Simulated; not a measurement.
**YbNi₂P₂, settings compared**

The command:

```bash
dft run input.yaml --threads 1 --pin off --max-ram 2560MiB --backend cpu --events-out ev --progress --plain --runs-dir out
```

Input:

```yaml
crystal:
  lattice:
    - [0.0, 3.795795, 0.0]
    - [3.795795, 0.0, 0.0]
    - [1.897897, 1.897897, -4.616882]
  atoms:
    - { symbol: Yb, position: [0.0, 0.0, 0.0] }
    - { symbol: P, position: [0.375, 0.375, 0.25] }
    - { symbol: P, position: [0.625, 0.625, 0.75] }
    - { symbol: Ni, position: [0.75, 0.25, 0.5] }
    - { symbol: Ni, position: [0.25, 0.75, 0.5] }
  symmetry: { tolerance: 0.0003 }
kpoints:
  mp_grid: { grid: [5, 5, 5], shift: [0, 0, 0] }
magnetization:
  spin_polarized: false
scf:
  occupations: { method: fermi_dirac }
hamiltonian:
  pseudopotentials: { kind: paw }
  xc: pbe
basis:
  ecutwfc: 420
output:
  forces: true
  stress: true
  eigenvalues: true
relax:
  max_steps: 40
  cell: {}
```

Origin of the cell: a database entry, scaled a little.

The smearing width isn't typed, so it takes its default of 0.1 eV.

Output of this run (shortened):

```
Pseudopotentials: kind: paw
Pseudopotential: Yb, paw, valence charge 24, recommended cutoff 420 eV (normal), Yb.paw
Pseudopotential: P, paw, valence charge 5, recommended cutoff 420 eV (normal), P.paw
Pseudopotential: Ni, paw, valence charge 18, recommended cutoff 420 eV (normal), Ni.paw
Functional definition: PBE
  exchange = pbe_x(kappa = kappa, mu = beta*pi^2/3)
  correlation = pbe_c(beta = beta)
Crystal: 5 atoms, lattice volume = 66.520 Å³
Basis set: ecut = 420 eV, 1291 PW (Γ), exchange–correlation on 54×54×72 points (8 copies of the dense FFT grid, shifted against one another)
Bands: 42, of which v1, the nominal top of the filled ones, is band 35 counted from 1 (34 counted from 0)
Symmetry: 16 space group operations
Space group: I4/mmm (ITA 139), of the structure as read, at distance tolerance 1.2e-3 Å
[… 7 lines left out …]
Initial density: superposition of atomic densities (neutral atoms: chi_scale 0, normalization atom), corrected by the library's trained network
Functional: x = pbe(κ = 0.804, μ = 0.219515), c = pbe(β = 0.066725)
SCF iter   1: F=—  HF=-26990.489764 eV  Δρ=2.80e-3  dr2=3.48e-3  defer=2
SCF iter   2: F=—  HF=-26990.488959 eV  Δρ=1.12e-3  dr2=4.59e-4  defer=3
SCF iter   3: F=—  HF=-26990.489016 eV  Δρ=3.44e-4  dr2=6.32e-5  defer=3
SCF iter   4: F=—  HF=-26990.489009 eV  Δρ=1.18e-4  dr2=9.42e-6  defer=3
SCF iter   5: F=—  HF=-26990.489010 eV  Δρ=4.61e-5  dr2=2.12e-6  defer=3
SCF iter   6: F=—  HF=-26990.489010 eV  Δρ=2.71e-5  dr2=9.22e-7  defer=3
SCF iter   7: F=—  HF=-26990.489010 eV  Δρ=9.30e-6  dr2=8.64e-8
SCF iter   8: F=-26990.489010 eV  HF=-26990.489010 eV  Δρ=4.47e-6  dr2=1.29e-8
relax step   1: F+E_penalty+E_count = -26990.489010 eV  Δ(F+E_penalty+E_count) = +0.000e0 eV  max|allowed force component| = 7.690e-1 eV/Å  Δτ_max = 0.0000 Å  P = +9.317 GPa  Ω = 66.520 Å³  ( […]
relax step   2: F+E_penalty+E_count = -26990.588382 eV  Δ(F+E_penalty+E_count) = -9.937e-2 eV  max|allowed force component| = 4.324e-1 eV/Å  Δτ_max = 0.0051 Å  P = +3.178 GPa  Ω = 68.981 Å³ […]
relax step   3: F+E_penalty+E_count = -26990.607113 eV  Δ(F+E_penalty+E_count) = -1.873e-2 eV  max|allowed force component| = 1.698e-1 eV/Å  Δτ_max = 0.0091 Å  P = +0.240 GPa  Ω = 70.275 Å³ […]
relax step   4: F+E_penalty+E_count = -26990.608953 eV  Δ(F+E_penalty+E_count) = -1.840e-3 eV  max|allowed force component| = 7.330e-3 eV/Å  Δτ_max = 0.0103 Å  P = +0.018 GPa  Ω = 70.260 Å³ […]
relax step   5: F+E_penalty+E_count = -26990.608969 eV  Δ(F+E_penalty+E_count) = -1.637e-5 eV  max|allowed force component| = 1.342e-4 eV/Å  Δτ_max = 0.0007 Å  P = +0.006 GPa  Ω = 70.274 Å³ […]
relax step   6: F+E_penalty+E_count = -26990.610179 eV  Δ(F+E_penalty+E_count) = -1.210e-3 eV  max|allowed force component| = 4.341e-4 eV/Å  Δτ_max = 0.0000 Å  P = +0.017 GPa  Ω = 70.274 Å³  stress off target by 2.30e-2 GPa […]
SCF 6 converged in 7 iterations: F = -26990.610179 eV  dr2 = 4.03e-11
basis re-selected at this cell: Δ(F+E_penalty+E_count) = -1.210e-3 eV, ΔP = +0.010 GPa vs the last step (what re-selecting the basis moved, of the pressure what is left beyond the Pulay corre […]
SCF converged after 7 iterations
Free energy (F): -26990.610179 eV
Harris-Foulkes:  -26990.610179 eV  (|F-HF|=2.91e-11)
Internal energy: -26990.470359 eV  (E = F + TS)
E sigma→0 (E₀):  -26990.540269 eV
Entropy (-TS):   -0.139820 eV (-27.964 meV/atom)
Fermi energy:    16.113101 eV
--- Per-component energies (eV) ---
  E_band       = -438.634168
  E_kinetic    = 1080.084465
  E_local      = -14094.631549  (includes V_loc(G=0)·N_el)
  E_nonlocal   = 1877.232563
  E_hartree    = 6100.026004
  E_xc         = -464.763684
  E_vxc        = -555.590979  (∫ρ·V_xc dr)
  E_paw        = -11749.232974  (= ΣΔE_a)
  E_vpaw       = -945.781860  (= ΣTr[D̂ρ^β])
  E_aug_tail   = 0.001017  (compensation charges beyond the density's cutoff)
  E_ewald      = -9739.186203
  E_smearing   = -0.139820  (= −TS)
  Σ components = -26990.610179   (vs F -26990.610179, Δ=0.00e0)
--- Forces (eV/Å), atoms counted from 1 ---
  atom   1  Yb    -0.000000     0.000000     0.000000
  atom   2  P     -0.000000    -0.000000    -0.000434
  atom   3  P      0.000000     0.000000     0.000434
  atom   4  Ni     0.000000     0.000000     0.000000
  atom   5  Ni    -0.000000    -0.000000    -0.000000
  max |Σ_I F_I| component: 7.59e-19 eV/Å
--- Stress (GPa, compression-positive) ---
        0.022966      -0.000000      -0.000000
       -0.000000       0.022966      -0.000000
       -0.000000      -0.000000       0.003917
  P = ⅓ Tr σ = 0.0166 GPa (0.166 kbar)
--- Relaxed structure (5 steps of the walk, 5 accepted, 1 SCFs on fresh bases) ---
  F+E_penalty+E_count = -26990.610179 eV   max|allowed force component| = 4.341e-4 eV/Å   (the final SCF, on the basis selected at the relaxed cell)
  cell:  # Å, volume = 70.2742 Å³
    - [-5.675e-15, 3.866913, -2.093e-7]
    - [3.866913, -5.675e-15, -2.093e-7]
    - [1.933456, 1.933456, -4.699671]
  atoms:
    - { symbol: Yb, position: [0.0, 0.0, 0.0] }
    - { symbol: P, position: [0.377577, 0.377577, 0.244845] }
    - { symbol: P, position: [0.622423, 0.622423, 0.755155] }
    - { symbol: Ni, position: [0.75, 0.250000, 0.5] }
    - { symbol: Ni, position: [0.250000, 0.75, 0.5] }
```

The same input was run again with these changes:

1. `scf.lower_state_search` default → light
2. `kpoints.mp_grid.grid` [5, 5, 5] → [2, 2, 2]
3. `hamiltonian.hubbard` default → { sites: [{ species: Yb, l: f, u_eff: 2.0 }], double_counting: fll }; `basis.xc_grid` default → 4
4. `kpoints.mp_grid.grid` [5, 5, 5] → [0, 5, 5]; `scf.max_iter` default → 100

| run | end | SCF iterations | volume (Å³/atom) | max force component (eV/Å) | gap on mesh (eV) | moment (μB) | ΔE(σ→0) (meV/atom) |
| --- | --- | --- | --- | --- | --- | --- | --- |
| base | converged | 45 | 14.05 | 0.000 | none | – | 0 |
| 1 | converged | 45 | 14.05 | 0.000 | none | – | 0.00 |
| 2 | converged | 42 | 13.73 | 0.005 | none | – | 52.38 |
| 3 | converged | 70 | 14.13 | 0.001 | none | – | – |
| 4 | input refused | 0 | – | – | – | – | – |

Energies are compared only where functional, datasets, charge and starting cell are the same.


Not properties of the system: run 2 (too coarse or loose: `kpoints.mp_grid.grid` = [2, 2, 2]).

Caveats of the base run: f shells without a U or exact exchange are poorly placed; no spin polarisation, so a magnetic state may lie lower; no spin-orbit coupling, though heavy elements are present; the k mesh is coarse if the cell is a metal; the relaxation held the start's symmetry, so the end may be a saddle point.

Time of the base run: 26 s of wall time on 1 CPU thread(s) of a shared host, from the program's own first density.
